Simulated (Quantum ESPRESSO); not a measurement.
BaH2 in Quantum ESPRESSO: the effect of functional

Crystal: BaH2.

```
Ba H
1.0
     4.46203    0.00000    0.00000
    -2.23101    3.86423    0.00000
     0.00000    0.00000    6.05529
Ba H
2 4
Cartesian
  0.0000 2.5762 1.5138
  2.2310 1.2881 4.5415
  0.0000 0.0000 0.0000
  0.0000 0.0000 3.0276
  2.2310 1.2881 1.5138
  0.0000 2.5762 4.5415
```

The cell comes from a database or a generator and needn't be the stable form of this composition.

Alike in all runs:

- Program: Quantum ESPRESSO 7.5
- Task: phonons
- k mesh: 4 × 4 × 2, shifted
- Occupations: fermi-dirac, width 0.05 eV
- Spin: no spin polarisation

Each run relaxes the cell or the atoms first.

Q: One run gave: relaxed volume 16.47 Å³/atom; highest phonon frequency 927 cm⁻¹. Which functional did it use?
A. LDA
B. BLYP
C. AM05
D. WC
E. vdW-DF-cx

A: C.

```csv
functional,potentials or basis,cutoff,relaxed volume (Å³/atom),highest phonon frequency (cm⁻¹)
LDA,PseudoDojo 0.4.1 SR LDA standard,1007 eV,15.53,966
PBEsol,PseudoDojo 0.4.1 SR PBEsol standard,980 eV,16.10,946
WC,PseudoDojo 0.4.1 SR PBE standard,980 eV,16.07,951
AM05,PseudoDojo 0.4.1 SR PBE standard,980 eV,16.47,927
BLYP,PseudoDojo 0.4.1 SR PBE standard,980 eV,18.38,928
vdW-DF-cx,PseudoDojo 0.4.1 SR PBE standard,980 eV,16.35,967
```

Caveats: all runs use coarse meshes; this release of the barium file is off; the potentials were made for another functional, which shifts forces and pressure (some runs); some modes are imaginary (some runs).

Wall time of the runs: LDA phonon run, 5.5 min; PBEsol phonon run, 6 min; WC phonon run, 6.1 min; AM05 phonon run, 6.5 min; BLYP phonon run, 7.2 min; vdW-DF-cx phonon run, 13 min. They ran on 4 MPI ranks of Intel Xeon at 2.5 GHz (Skylake/Cascade Lake). Each time covers all that its run computed. The hosts were shared with other jobs.
